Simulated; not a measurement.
Size effect of resistivity from band structure

Plane-wave DFT, PBE, scalar-relativistic PAW potentials, cutoff 420 eV, no spin-orbit coupling; no spin polarisation. Relaxed crystals; Boltzmann transport at 300 K with one relaxation time τ for all states, on bands interpolated from the mesh shown (Fermi–Dirac smearing 0.15 eV in the self-consistent run).

| metal | k mesh | σ/τ xx, yy, zz (10²⁰ Ω⁻¹ m⁻¹ s⁻¹) | N(E_F) (states eV⁻¹ nm⁻³, both spins) |
| --- | --- | --- | --- |
| TiAl₂ (Cmmm) | 10×10×10 | 3.05, 2.15, 1.75 | 26.3 |
| TaN (P6_3mc) | 18×18×8 | 1.22, 1.22, 1.06 | 16.2 |
| TaRu (P4/mmm) | 14×14×12 | 8.96, 8.96, 10.23 | 62.1 |
| Ta₂C (P-3m1) | 18×18×8 | 2.43, 2.43, 2.94 | 15.8 |
| Ru (P6_3/mmc) | 18×18×10 | 14.09, 14.09, 17.66 | 60.1 |

Question: Get the Fermi velocity and ρλ of each, along its best-conducting axis, without knowing τ.

Answer: The trace of σ/τ is e²N(E_F)⟨v²⟩, which gives the root mean square velocity. With ρ = 1/((σ/τ)τ) and λ = vτ the time drops out: ρλ = v/(σ/τ).
```csv
metal,v (10⁵ m/s),ρλ (10⁻¹⁶ Ω m²)
Ru (P6_3/mmc),6.90,3.9
TaRu (P4/mmm),5.32,5.2
TiAl₂ (Cmmm),4.06,13.3
Ta₂C (P-3m1),5.55,18.9
TaN (P6_3mc),3.67,30.1
```

ρλ measures the inverse of the Fermi surface's area in k space (1/(ρλ) = e²S_F/(12π³ħ) for an isotropic metal), not the velocity: slow d electrons on a large surface can match fast s electrons. Copper's value in the literature is about 6.7×10⁻¹⁶ Ω m².

Question: How much resistivity do surfaces and grain boundaries add in a square wire 6 nm wide, with diffuse surfaces, grains as wide as the wire and a reflection coefficient of 0.3?

Answer: In the common approximations to Fuchs–Sondheimer and Mayadas–Shatzkes, Δρ = ρλ [3(1 − p)/(4d) + 3R/(2D(1 − R))], with specularity p = 0, R = 0.3, and width d and grain size D both 6 nm, so Δρ = ρλ × 2.32×10⁸ m⁻¹: Ru (P6_3/mmc) 9.1 μΩ cm, TaRu (P4/mmm) 12.1 μΩ cm, TiAl₂ (Cmmm) 30.9 μΩ cm, Ta₂C (P-3m1) 43.8 μΩ cm, TaN (P6_3mc) 69.8 μΩ cm. The rise is smallest in Ru (P6_3/mmc). The wire's resistivity is this plus the bulk value, which needs phonon and disorder scattering and wasn't computed, so a small ρλ is needed but not enough: a wire metal must also be stable, stay ordered and resist electromigration and oxidation. One τ for all states gives, as a rule, a lower ρλ than one λ would, by some tens of per cent where velocities vary over the Fermi surface, which flatters d metals against copper, and the values hang on the mesh; the best axis of an anisotropic metal needs oriented grains, and the mean velocity understates λ along it.

Spin-orbit coupling, left out, matters for the members with heavy elements.

Cost: about 37 core-minutes for the runs cited, on Intel Xeon Platinum 8488C (Sapphire Rapids), Intel Xeon Platinum 8259CL (Skylake/Cascade Lake), Arm Neoverse V2 and other processors (shared hosts).